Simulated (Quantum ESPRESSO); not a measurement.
# Sr3SnO (Pm-3m) in Quantum ESPRESSO: reference runs

How does Sr3SnO come out in PBE? The cell is run as given and disturbed.

Everything below comes from runs of Quantum ESPRESSO 7.5. Logs are shortened: lines on timing, memory, paths and dates and some standing lists are left out, and cuts for length are marked.

## (1) Starting point

It takes space group Pm-3m (No. 221, cubic). Conventional cell: a = 5.120 Å, b = 5.120 Å, c = 5.120 Å, α = 90.00°, β = 90.00°, γ = 90.00°. Sn (site symmetry m-3m) is surrounded by 12 Sr at 3.62 Å. Around Sr (site symmetry 4/mmm) lie 2 O at 2.56 Å. Around O (site symmetry m-3m) lie 6 Sr at 2.56 Å.

## (2) Single point, PBE

Contents of pw.in:

```
&CONTROL
  calculation = 'scf'
  prefix = 'pwscf'
  outdir = './tmp'
  pseudo_dir = './pseudo'
  tprnfor = .true.
  tstress = .true.
  disk_io = 'nowf'
/
&SYSTEM
  ibrav = 0
  nat = 5
  ntyp = 3
  ecutwfc = 60
  ecutrho = 480
  nbnd = 34
  occupations = 'smearing'
  smearing = 'fd'
  degauss = 0.00367493
/
&ELECTRONS
  conv_thr = 1d-09
  electron_maxstep = 120
  mixing_beta = 0.5
/
ATOMIC_SPECIES
Sn   118.7100 Sn_pbe_v1.uspp.F.UPF
Sr    87.6200 Sr_pbe_v1.uspp.F.UPF
O     15.9990 O.pbe-n-kjpaw_psl.0.1.UPF
CELL_PARAMETERS angstrom
   5.1200000000    0.0000000000    0.0000000000
   0.0000000000    5.1200000000    0.0000000000
   0.0000000000    0.0000000000    5.1200000000
ATOMIC_POSITIONS crystal
Sn     0.0000000000    0.0000000000    0.0000000000
Sr     0.5000000000    0.5000000000    0.0000000000
Sr     0.5000000000    0.0000000000    0.5000000000
Sr     0.0000000000    0.5000000000    0.5000000000
O      0.5000000000    0.5000000000    0.5000000000
K_POINTS automatic
5 5 5 0 0 0
```

Potentials or basis: SSSP 1.3 efficiency PBE.

Started as:

```bash
> OMP_NUM_THREADS=1 pw.x -in pw.in > pw.out
```

pw.out:

```text
This program is part of the open-source Quantum ESPRESSO suite
     for quantum simulation of materials; please cite
         "P. Giannozzi et al., J. Phys.:Condens. Matter 21 395502 (2009);
         "P. Giannozzi et al., J. Phys.:Condens. Matter 29 465901 (2017);
         "P. Giannozzi et al., J. Chem. Phys. 152 154105 (2020);
     in publications or presentations arising from this work. More details at

     file O.pbe-n-kjpaw_psl.0.1.UPF: wavefunction(s)  2P renormalized
     Message from routine setup:
     using ibrav=0 with symmetry is DISCOURAGED, use correct ibrav instead

     G-vector sticks info
     --------------------
     sticks:   dense  smooth     PW     G-vecs:    dense   smooth      PW
     Sum        3577    1789    497               160851    57051    8385

     Using Slab Decomposition

     bravais-lattice index     =            0
     lattice parameter (alat)  =       9.6754  a.u.
     unit-cell volume          =     905.7461 (a.u.)^3
     number of atoms/cell      =            5
     number of atomic types    =            3
     number of electrons       =        50.00
     number of Kohn-Sham states=           34
     kinetic-energy cutoff     =      60.0000  Ry
     charge density cutoff     =     480.0000  Ry
     scf convergence threshold =      1.0E-09
     mixing beta               =       0.5000
     number of iterations used =            8  plain     mixing
     Exchange-correlation= SLA  PW   PBX  PBC
                           (   1   4   3   4   0   0   0)

     celldm(1)=   9.675398  celldm(2)=   0.000000  celldm(3)=   0.000000
     celldm(4)=   0.000000  celldm(5)=   0.000000  celldm(6)=   0.000000

     crystal axes: (cart. coord. in units of alat)
               a(1) = (   1.000000   0.000000   0.000000 )
               a(2) = (   0.000000   1.000000   0.000000 )
               a(3) = (   0.000000   0.000000   1.000000 )

     reciprocal axes: (cart. coord. in units 2 pi/alat)
               b(1) = (  1.000000  0.000000  0.000000 )
               b(2) = (  0.000000  1.000000  0.000000 )
               b(3) = (  0.000000  0.000000  1.000000 )

     PseudoPot. # 1 for Sn read from file:
     Sn_pbe_v1.uspp.F.UPF
     Pseudo is Ultrasoft + core correction, Zval = 14.0
     Generated by new atomic code, or converted to UPF format
     Using radial grid of  891 points,  6 beta functions with:
                l(1) =   0
                l(2) =   0
                l(3) =   1
                l(4) =   1
                l(5) =   2
                l(6) =   2
     Q(r) pseudized with  6 coefficients,  rinner =    1.200   1.200   1.200
                                                       1.200   1.200

     PseudoPot. # 2 for Sr read from file:
     Sr_pbe_v1.uspp.F.UPF
     Pseudo is Ultrasoft + core correction, Zval = 10.0
     Generated by new atomic code, or converted to UPF format
     Using radial grid of  883 points,  6 beta functions with:
                l(1) =   0
                l(2) =   0
                l(3) =   1
                l(4) =   1
                l(5) =   2
                l(6) =   2
     Q(r) pseudized with  6 coefficients,  rinner =    1.400   1.400   1.400
                                                       1.400   1.400

     PseudoPot. # 3 for O  read from file:
     O.pbe-n-kjpaw_psl.0.1.UPF
     Pseudo is Projector augmented-wave + core cor, Zval =  6.0
     Generated using "atomic" code by A. Dal Corso  v.5.0.99 svn rev. 10869
     Shape of augmentation charge: BESSEL
     Using radial grid of 1095 points,  4 beta functions with:
                l(1) =   0
                l(2) =   0
                l(3) =   1
                l(4) =   1
     Q(r) pseudized with 0 coefficients

     atomic species   valence    mass     pseudopotential
     Sn               14.00   118.71000     Sn( 1.00)
     Sr               10.00    87.62000     Sr( 1.00)
     O                 6.00    15.99900     O ( 1.00)

     48 Sym. Ops., with inversion, found

   Cartesian axes

     site n.     atom                  positions (alat units)
         1        Sn     tau(   1) = (   0.0000000   0.0000000   0.0000000  )
         2        Sr     tau(   2) = (   0.5000000   0.5000000   0.0000000  )
         3        Sr     tau(   3) = (   0.5000000   0.0000000   0.5000000  )
         4        Sr     tau(   4) = (   0.0000000   0.5000000   0.5000000  )
         5        O      tau(   5) = (   0.5000000   0.5000000   0.5000000  )

     number of k points=    10  Fermi-Dirac smearing, width (Ry)=  0.0037
                       cart. coord. in units 2pi/alat
        k(    1) = (   0.0000000   0.0000000   0.0000000), wk =   0.0160000
        k(    2) = (   0.0000000   0.0000000   0.2000000), wk =   0.0960000
        k(    3) = (   0.0000000   0.0000000   0.4000000), wk =   0.0960000
        k(    4) = (   0.0000000   0.2000000   0.2000000), wk =   0.1920000
        k(    5) = (   0.0000000   0.2000000   0.4000000), wk =   0.3840000
        k(    6) = (   0.0000000   0.4000000   0.4000000), wk =   0.1920000
        k(    7) = (   0.2000000   0.2000000   0.2000000), wk =   0.1280000
        k(    8) = (   0.2000000   0.2000000   0.4000000), wk =   0.3840000
        k(    9) = (   0.2000000   0.4000000   0.4000000), wk =   0.3840000
        k(   10) = (   0.4000000   0.4000000   0.4000000), wk =   0.1280000

     Dense  grid:   160851 G-vectors     FFT dimensions: (  72,  72,  72)

     Smooth grid:    57051 G-vectors     FFT dimensions: (  48,  48,  48)

     Initial potential from superposition of free atoms

     starting charge      48.8990, renormalised to      50.0000

     negative rho (up, down):  1.949E-01 0.000E+00
     Starting wfcs are   52 randomized atomic wfcs

     Self-consistent Calculation

     iteration #  1     ecut=    60.00 Ry     beta= 0.50
     Davidson diagonalization with overlap
     ethr =  1.00E-02,  avg # of iterations =  3.5

     negative rho (up, down):  1.926E-01 0.000E+00

     total energy              =    -415.48897807 Ry
     estimated scf accuracy    <       0.93707536 Ry

     iteration #  2     ecut=    60.00 Ry     beta= 0.50
     Davidson diagonalization with overlap
     ethr =  1.87E-03,  avg # of iterations =  3.3

     negative rho (up, down):  1.940E-01 0.000E+00

     total energy              =    -415.62391875 Ry
     estimated scf accuracy    <       0.54011272 Ry

     iteration #  3     ecut=    60.00 Ry     beta= 0.50
     Davidson diagonalization with overlap
     ethr =  1.08E-03,  avg # of iterations =  3.3

     negative rho (up, down):  1.960E-01 0.000E+00

     total energy              =    -415.74641950 Ry
     estimated scf accuracy    <       0.04763501 Ry

     iteration #  4     ecut=    60.00 Ry     beta= 0.50
     Davidson diagonalization with overlap
     ethr =  9.53E-05,  avg # of iterations =  3.5
[... 55 lines left out ...]
     negative rho (up, down):  1.979E-01 0.000E+00

     total energy              =    -415.75323287 Ry
     estimated scf accuracy    <       0.00000001 Ry

     iteration # 11     ecut=    60.00 Ry     beta= 0.50
     Davidson diagonalization with overlap
     ethr =  2.27E-11,  avg # of iterations =  2.0

     negative rho (up, down):  1.979E-01 0.000E+00

     total energy              =    -415.75323287 Ry
     estimated scf accuracy    <          1.0E-09 Ry

     iteration # 12     ecut=    60.00 Ry     beta= 0.50
     Davidson diagonalization with overlap
     ethr =  2.01E-12,  avg # of iterations =  3.9

     negative rho (up, down):  1.979E-01 0.000E+00

     End of self-consistent calculation

          k = 0.0000 0.0000 0.0000 (  7123 PWs)   bands (ev):

   -26.3534 -26.2262 -26.2262 -10.9263 -10.9263 -10.9263 -10.9193 -10.9193
    -8.8651  -8.7292  -8.7292  -8.7292  -8.2890  -8.2890  -8.2890  -8.0794
    -8.0794  -8.0794   2.3208   6.0359   6.0359   6.0359   9.3888   9.3888
     9.6353   9.6353   9.6353  10.1570  10.1570  10.1570  10.9732  13.5967
    13.5967  13.5969

          k = 0.0000 0.0000 0.2000 (  7068 PWs)   bands (ev):

   -26.3426 -26.2366 -26.2261 -10.9279 -10.9279 -10.9262 -10.9204 -10.9186
    -9.3098  -8.6937  -8.6937  -8.4857  -8.3018  -8.3018  -8.2933  -8.1027
    -8.1027  -7.8077   2.4928   5.6459   5.9911   5.9911   7.9760   9.1272
     9.1272   9.7166  10.2950  10.2954  10.9713  10.9713  12.2070  13.1457
    13.8622  13.8903

          k = 0.0000 0.0000 0.4000 (  7104 PWs)   bands (ev):

   -26.3179 -26.2607 -26.2259 -10.9305 -10.9305 -10.9262 -10.9221 -10.9174
    -9.6229  -8.6196  -8.6196  -8.4508  -8.3433  -8.3433  -8.3003  -8.1360
    -8.1360  -7.4096   2.8261   5.0846   5.9230   5.9230   6.8155   8.7546
     8.7546  10.4780  10.6002  11.2647  12.2494  12.2494  12.4385  12.5304
    13.6623  13.6834

          k = 0.0000 0.2000 0.2000 (  7079 PWs)   bands (ev):

   -26.3326 -26.2403 -26.2317 -10.9286 -10.9279 -10.9277 -10.9201 -10.9187
    -9.5638  -8.6575  -8.5766  -8.5029  -8.3390  -8.3086  -8.2499  -8.1325
    -8.0765  -7.6164   2.6386   5.5851   5.5906   5.9448   7.8875   8.2521
     8.8969  10.0536  10.6059  11.0802  11.1797  11.2251  12.7180  13.2150
    13.8396  13.8808
[... 27 lines left out ...]
   -26.3022 -26.2607 -26.2400 -10.9296 -10.9292 -10.9283 -10.9202 -10.9177
   -10.0036  -8.5502  -8.5165  -8.5026  -8.4120  -8.2554  -8.1832  -8.1222
    -8.1105  -7.1720   2.9616   4.9421   5.4060   5.4707   7.2937   8.0542
     8.5528  10.9786  11.0607  11.6258  11.8941  12.0006  12.3683  13.4444
    13.4670  13.8171

          k = 0.2000 0.4000 0.4000 (  7138 PWs)   bands (ev):

   -26.2845 -26.2629 -26.2542 -10.9292 -10.9290 -10.9278 -10.9192 -10.9173
   -10.2209  -8.6207  -8.5239  -8.5187  -8.3039  -8.2166  -8.1556  -8.1140
    -8.0649  -6.9562   3.0424   4.8265   4.8341   5.3709   7.6337   7.8686
     8.4583  11.0026  11.3309  11.3960  11.9349  11.9822  12.9429  13.1272
    13.3436  13.7515

          k = 0.4000 0.4000 0.4000 (  7094 PWs)   bands (ev):

   -26.2748 -26.2626 -26.2626 -10.9275 -10.9272 -10.9272 -10.9170 -10.9170
   -10.4220  -8.6224  -8.6123  -8.6123  -8.1317  -8.1317  -8.1043  -8.0700
    -8.0700  -6.7765   2.9930   4.7367   4.7613   4.7613   8.0339   8.3707
     8.3707  10.7245  10.7245  10.8618  12.2210  12.2210  12.6384  13.1838
    14.0935  14.0935

     the Fermi energy is     9.5763 ev

!    total energy              =    -415.75323287 Ry
     estimated scf accuracy    <          4.8E-10 Ry
     smearing contrib. (-TS)   =      -0.00018759 Ry
     internal energy E=F+TS    =    -415.75304527 Ry

     The total energy is F=E-TS. E is the sum of the following terms:
     one-electron contribution =    -119.27698404 Ry
     hartree contribution      =      83.28221558 Ry
     xc contribution           =    -110.04197792 Ry
     ewald contribution        =    -260.19954943 Ry
     one-center paw contrib.   =      -9.51674947 Ry

     convergence has been achieved in  12 iterations

     negative rho (up, down):  1.979E-01 0.000E+00

     Forces acting on atoms (cartesian axes, Ry/au):

     atom    1 type  1   force =     0.00000000    0.00000000    0.00000000
     atom    2 type  2   force =     0.00000000    0.00000000    0.00000000
     atom    3 type  2   force =     0.00000000    0.00000000    0.00000000
     atom    4 type  2   force =     0.00000000    0.00000000    0.00000000
     atom    5 type  3   force =     0.00000000    0.00000000    0.00000000

     Total force =     0.000000     Total SCF correction =     0.000000

     Computing stress (Cartesian axis) and pressure

     negative rho (up, down):  1.979E-01 0.000E+00
          total   stress  (Ry/bohr**3)                   (kbar)     P=       13.93
   0.00009469   0.00000000   0.00000000           13.93        0.00        0.00
   0.00000000   0.00009469   0.00000000            0.00       13.93        0.00
   0.00000000   0.00000000   0.00009469            0.00        0.00       13.93

=------------------------------------------------------------------------------=
   JOB DONE.
=------------------------------------------------------------------------------=
```

Run time: 89 s. Hardware: 1 thread of Arm Neoverse V1, shared host; peak memory 0.64 GiB.

Results:

* Free energy: -5656.6109 eV
* Pressure: 1.4 GPa
* Band gap on the k mesh: none (metal or under the smearing width)

## (3) Single point, PBE (atoms moved at random, drawn with an rms of 0.05 Å)

pw.in: that of step 2 with these lines changed.

```diff
@@ -34,7 +34,7 @@
 ATOMIC_POSITIONS crystal
-Sn     0.0000000000    0.0000000000    0.0000000000
-Sr     0.5000000000    0.5000000000    0.0000000000
-Sr     0.5000000000    0.0000000000    0.5000000000
-Sr     0.0000000000    0.5000000000    0.5000000000
-O      0.5000000000    0.5000000000    0.5000000000
+Sn    -0.0005610000    0.0030460000   -0.0171820000
+Sr     0.5081050000    0.5057130000   -0.0013120000
+Sr     0.5003290000   -0.0065960000    0.4987300000
+Sr     0.0006960000    0.4966250000    0.5011600000
+O      0.5039480000    0.5052240000    0.5003060000
 K_POINTS automatic
```

Potentials or basis: SSSP 1.3 efficiency PBE.

Started as:

```bash
> OMP_NUM_THREADS=1 pw.x -in pw.in > pw.out
```

pw.out:

```text
This program is part of the open-source Quantum ESPRESSO suite
     for quantum simulation of materials; please cite
         "P. Giannozzi et al., J. Phys.:Condens. Matter 21 395502 (2009);
         "P. Giannozzi et al., J. Phys.:Condens. Matter 29 465901 (2017);
         "P. Giannozzi et al., J. Chem. Phys. 152 154105 (2020);
     in publications or presentations arising from this work. More details at

     file O.pbe-n-kjpaw_psl.0.1.UPF: wavefunction(s)  2P renormalized

     G-vector sticks info
     --------------------
     sticks:   dense  smooth     PW     G-vecs:    dense   smooth      PW
     Sum        3577    1789    497               160851    57051    8385

     Using Slab Decomposition

     bravais-lattice index     =            0
     lattice parameter (alat)  =       9.6754  a.u.
     unit-cell volume          =     905.7461 (a.u.)^3
     number of atoms/cell      =            5
     number of atomic types    =            3
     number of electrons       =        50.00
     number of Kohn-Sham states=           34
     kinetic-energy cutoff     =      60.0000  Ry
     charge density cutoff     =     480.0000  Ry
     scf convergence threshold =      1.0E-09
     mixing beta               =       0.5000
     number of iterations used =            8  plain     mixing
     Exchange-correlation= SLA  PW   PBX  PBC
                           (   1   4   3   4   0   0   0)

     celldm(1)=   9.675398  celldm(2)=   0.000000  celldm(3)=   0.000000
     celldm(4)=   0.000000  celldm(5)=   0.000000  celldm(6)=   0.000000

     crystal axes: (cart. coord. in units of alat)
               a(1) = (   1.000000   0.000000   0.000000 )
               a(2) = (   0.000000   1.000000   0.000000 )
               a(3) = (   0.000000   0.000000   1.000000 )

     reciprocal axes: (cart. coord. in units 2 pi/alat)
               b(1) = (  1.000000  0.000000  0.000000 )
               b(2) = (  0.000000  1.000000  0.000000 )
               b(3) = (  0.000000  0.000000  1.000000 )

     PseudoPot. # 1 for Sn read from file:
     Sn_pbe_v1.uspp.F.UPF
     Pseudo is Ultrasoft + core correction, Zval = 14.0
     Generated by new atomic code, or converted to UPF format
     Using radial grid of  891 points,  6 beta functions with:
                l(1) =   0
                l(2) =   0
                l(3) =   1
                l(4) =   1
                l(5) =   2
                l(6) =   2
     Q(r) pseudized with  6 coefficients,  rinner =    1.200   1.200   1.200
                                                       1.200   1.200
[... 42 lines left out ...]

     number of k points=    63  Fermi-Dirac smearing, width (Ry)=  0.0037
                       cart. coord. in units 2pi/alat
        k(    1) = (   0.0000000   0.0000000   0.0000000), wk =   0.0160000
        k(    2) = (   0.0000000   0.0000000   0.2000000), wk =   0.0320000
        k(    3) = (   0.0000000   0.0000000   0.4000000), wk =   0.0320000
        k(    4) = (   0.0000000   0.2000000   0.2000000), wk =   0.0320000
        k(    5) = (   0.0000000   0.2000000   0.4000000), wk =   0.0320000
        k(    6) = (   0.0000000   0.4000000   0.4000000), wk =   0.0320000
[... 55 lines left out ...]
        k(   62) = (  -0.4000000   0.4000000  -0.4000000), wk =   0.0320000
        k(   63) = (   0.4000000  -0.4000000  -0.4000000), wk =   0.0320000

     Dense  grid:   160851 G-vectors     FFT dimensions: (  72,  72,  72)

     Smooth grid:    57051 G-vectors     FFT dimensions: (  48,  48,  48)

     Initial potential from superposition of free atoms

     starting charge      48.8990, renormalised to      50.0000

     negative rho (up, down):  1.940E-01 0.000E+00
     Starting wfcs are   52 randomized atomic wfcs

     Self-consistent Calculation

     iteration #  1     ecut=    60.00 Ry     beta= 0.50
     Davidson diagonalization with overlap
     ethr =  1.00E-02,  avg # of iterations =  3.8

     negative rho (up, down):  1.917E-01 0.000E+00
[... 85 lines left out ...]
     iteration # 11     ecut=    60.00 Ry     beta= 0.50
     Davidson diagonalization with overlap
     ethr =  5.98E-11,  avg # of iterations =  2.7

     negative rho (up, down):  1.970E-01 0.000E+00

     End of self-consistent calculation

          k = 0.0000 0.0000 0.0000 (  7123 PWs)   bands (ev):

   -26.3534 -26.2282 -26.2228 -10.9254 -10.9254 -10.9242 -10.9185 -10.9175
    -8.9518  -8.7325  -8.7296  -8.6625  -8.2907  -8.2876  -8.2874  -8.0796
    -8.0791  -8.0622   2.3211   6.0268   6.0291   6.0356   9.2909   9.3803
     9.6094   9.6255   9.7354  10.1630  10.1806  10.1864  10.9728  13.5927
    13.5966  13.5998
[... 491 lines left out ...]
   -26.2755 -26.2647 -26.2584 -10.9265 -10.9262 -10.9253 -10.9162 -10.9152
   -10.4310  -8.6240  -8.6154  -8.6100  -8.1396  -8.1240  -8.1036  -8.0725
    -8.0667  -6.7725   2.9930   4.7280   4.7482   4.7763   8.0335   8.3700
     8.3734  10.7075  10.7311  10.8725  12.2094  12.2282  12.6382  13.1793
    14.0201  14.1826

     the Fermi energy is     9.5836 ev

!    total energy              =    -415.75183737 Ry
     estimated scf accuracy    <          9.0E-10 Ry
     smearing contrib. (-TS)   =      -0.00016284 Ry
     internal energy E=F+TS    =    -415.75167453 Ry

     The total energy is F=E-TS. E is the sum of the following terms:
     one-electron contribution =    -119.50230606 Ry
     hartree contribution      =      83.39639949 Ry
     xc contribution           =    -110.04504863 Ry
     ewald contribution        =    -260.08397829 Ry
     one-center paw contrib.   =      -9.51674104 Ry

     convergence has been achieved in  11 iterations

     negative rho (up, down):  1.970E-01 0.000E+00

     Forces acting on atoms (cartesian axes, Ry/au):

     atom    1 type  1   force =     0.00175273   -0.00110570    0.00784749
     atom    2 type  2   force =    -0.00396848   -0.00475224   -0.00006963
     atom    3 type  2   force =    -0.00036449    0.01053475   -0.00188850
     atom    4 type  2   force =     0.00374930   -0.00043562   -0.00305282
     atom    5 type  3   force =    -0.00116906   -0.00424119   -0.00283654

     Total force =     0.016427     Total SCF correction =     0.000005

     Computing stress (Cartesian axis) and pressure

     negative rho (up, down):  1.970E-01 0.000E+00
          total   stress  (Ry/bohr**3)                   (kbar)     P=       14.86
   0.00009844  -0.00000036  -0.00000009           14.48       -0.05       -0.01
  -0.00000036   0.00010606  -0.00000257           -0.05       15.60       -0.38
  -0.00000009  -0.00000257   0.00009859           -0.01       -0.38       14.50

=------------------------------------------------------------------------------=
   JOB DONE.
=------------------------------------------------------------------------------=
```

Run time: 5.1 min. Hardware: 1 thread of Arm Neoverse V1, shared host; peak memory 0.83 GiB.

What came out:

```yaml
Free_energy: -5656.5919 eV
Pressure: 1.5 GPa
Largest_force: 0.275 eV/Å
Band_gap_on_the_k_mesh: none (metal or under the smearing width)
```

Forces on the atoms (eV/Å):
```
Sn   0.045 -0.028  0.202
Sr  -0.102 -0.122 -0.002
Sr  -0.009  0.271 -0.049
Sr   0.096 -0.011 -0.078
O   -0.030 -0.109 -0.073
```

Stress tensor (GPa, compression positive):
```
 1.45 -0.01  0.00
-0.01  1.56 -0.04
 0.00 -0.04  1.45
```

Levels at points of the mesh, in eV from the Fermi level:
```csv
k point,band 23,band 24,band 25,band 26,band 27,band 28
"(0.00, 0.00, 0.00)",-0.29,-0.20,0.03,0.04,0.15,0.58
```
